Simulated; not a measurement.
# ZrS: how the plane-wave cutoff moves the results

Computed with an electronic-structure code, DFT PBE, scalar-relativistic, plane waves, PAW.

```xyz
2
Lattice="0.0023 2.5902 2.5785 2.5713 0.0047 2.5761 2.6034 2.6200 -0.0274" Properties=species:S:1:pos:R:3 pbc="T T T"
Zr    0.0208   -0.0959   -0.0625
S     2.4794    2.6347    2.5427
```

```
Γ-centred k-mesh               : 10×10×10
occupation rule                : Gaussian smearing, 0.1 eV
spin treatment                 : unpolarised
valence charge of the PAW sets : Zr 12, S 6
```

The atoms are held and the plane-wave cutoff is swept. Energies are extrapolated to zero smearing and count from the reference run, 600 eV. The cell was strained and its atoms displaced at random, so that forces don't vanish. Pressure is positive in compression and holds a correction for the finite cutoff (Pulay stress).

Times are rough; the reference took 22 s on 1 thread of Intel(R) Xeon(R) 6975P-C (Granite Rapids) (shared host), peak memory 1 GiB.

Problem. Tried: 200, 250, 300, 350, 420, 600 eV. From which plane-wave cutoff on does the energy per atom stay within 100, 10 and 1 meV of the reference?

Solution. 300 for 100 meV, 350 for 10 meV, 420 for 1 meV. The reference itself isn't shown to be converged. At 350 eV, where the energy is within 10 meV, force components already agree to within 0.001 eV/Å, where the largest force is 1.186 eV/Å.

| cutoff (eV) | ΔE (meV/atom) | P (GPa) | largest change of a force component (eV/Å) | plane waves at Γ | wall time (s) |
| --- | --- | --- | --- | --- | --- |
| 200 | 846 | 8.60 | 0.096 | 237 | 6.6 |
| 250 | 128 | 6.35 | 0.036 | 331 | 7.8 |
| 300 | 19.4 | 5.79 | 0.014 | 411 | 9.8 |
| 350 | 3.30 | 5.60 | 0.001 | 531 | 11 |
| 420 | 0.48 | 5.56 | 0.000 | 677 | 14 |
| 600 | 0.00 | 5.55 | 0.000 | 1185 | 22 |

7 further runs of this set didn't finish or converge.